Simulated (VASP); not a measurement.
Runs of VASP 6.6.1 on CaF2. It takes space group P4/mmm (No. 123, tetragonal). Conventional cell: a = 3.750 Å, b = 3.750 Å, c = 3.023 Å, α = 90.00°, β = 90.00°, γ = 90.00°. Ca (site symmetry 4/mmm) has 8 F at 2.41 Å as nearest neighbours. F (site symmetry mmm) has 4 Ca at 2.41 Å and 4 F at 2.65 Å as nearest neighbours. The cell comes from a database or a generator and needn't be the stable form of this composition.

```tsv
level	gap on the mesh (eV)	pressure (GPa)	relaxed volume (Å³/atom)
SCAN	5.83	0.0	13.55
SCAN+D3	5.83	0.0	13.49
SCAN+D4	5.83	0.0	13.50
SCAN+MBD-FI	5.83	0.0	(a)
SCAN+rVV10	5.79	0.0	(b)
SCAN+MBD	(c)	0.0	13.20
SCAN+D3(BJ)	5.83	0.0	13.47
```

Alike in all rows: task relaxation of cell and atoms; potentials or basis VASP PAW PBE potentials, release 64 (Ca_sv, F); no spin polarisation; cell relaxed; k mesh 7 × 7 × 9; cutoff (eV) 600; smearing fermi-dirac 0.05 eV.

Q: Estimate the missing entries.

A: (a) 13.51; (b) 13.45; (c) 5.82.

Caveats: the PAW data sets were made with another functional, which shifts forces and pressure a little; an odd mesh through Γ misses points on the zone boundary, where band edges often lie.

Cost: 7 timed runs behind this (inputs of 3 atoms) needed 7.2 to 9.6 min of wall time each (median 8.1 min), on one MPI rank of Intel Xeon Platinum 8488C (Sapphire Rapids). Among them: SCAN+D3(BJ) cell relaxation, 7.2 min; SCAN+D4 cell relaxation, 8.5 min. Each time covers all that its run computed. The hosts were shared with other jobs, which can slow a run.
